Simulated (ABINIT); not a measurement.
Set up this calculation in ABINIT 10.8.3 (patched build), as the native input.

- Task: band structure
- Functional: PBEsol
- Potentials or basis: JTH PAW PBE v2.0
- Cutoff: 707 eV
- k mesh: 9 × 9 × 9
- Occupations: fermi-dirac, width 0.05 eV
- Spin: no spin polarisation
- Fine-grid cutoff: 1306.15 eV

YN:

```
CELL_PARAMETERS angstrom
0.00000 2.43850 2.43850
2.43850 0.00000 2.43850
2.43850 2.43850 0.00000
ATOMIC_POSITIONS crystal
Y 0.00000 0.00000 0.00000
N 0.50000 0.50000 0.50000
```

One way to write it, as run:

run.abi

```
ndtset 2

pp_dirpath "./"
pseudos "Y.GGA_PBE-JTH.xml, N.GGA_PBE-JTH.xml"

acell 3*1.0
rprim
     0.0000000000     4.6080971549     4.6080971549
     4.6080971549     0.0000000000     4.6080971549
     4.6080971549     4.6080971549     0.0000000000
ntypat 2
znucl 39 7
natom 2
typat 1 2
xred
     0.0000000000     0.0000000000     0.0000000000
     0.5000000000     0.5000000000     0.5000000000

ecut 707.496042 eV
pawecutdg 48.0
pawxcdev 0

ixc -116133

occopt 3
tsmear 0.00183747

nstep 100

iomode 3
prtwf 0
prteig 0
prtebands 0
enunit 1
prtden1 1

kptopt1 1
ngkpt1 9 9 9
nshiftk1 1
shiftk1 0.0 0.0 0.0
nband1 12
tolvrs1 1.0e-9

iscf2 -2
getden2 1
nband2 18
nbdbuf2 4
tolwfr2 1.0e-11
kptopt2 -9
ndivsm2 8
prteig2 1
prtvol2 -3
kptbounds2
     0.0000000000     0.0000000000     0.0000000000
     0.5000000000     0.0000000000     0.5000000000
     0.5000000000     0.2500000000     0.7500000000
     0.3750000000     0.3750000000     0.7500000000
     0.0000000000     0.0000000000     0.0000000000
     0.5000000000     0.5000000000     0.5000000000
     0.6250000000     0.2500000000     0.6250000000
     0.5000000000     0.2500000000     0.7500000000
     0.5000000000     0.5000000000     0.5000000000
     0.3750000000     0.3750000000     0.7500000000
```

Potentials or basis: JTH PAW PBE v2.0.

The run is started by

```bash
$ abinit run.abi > log 2>&1
```

Results of the run:

```
Pressure                                              : -2.2 GPa
Band gap on the k mesh                                : 0.16 eV, indirect (least direct gap 0.56 eV)
Band gap along the path                               : 0.10 eV, indirect (least direct gap 0.48 eV)
Valence electrons inside the program's atomic spheres : Y 8.12; N 2.49
```

Caveat: the PAW data sets were made with another functional, which shifts forces and pressure a little.

Run time: 50 s on 1 thread of Arm Neoverse V2, with other jobs on the host, peak memory 0.15 GiB.
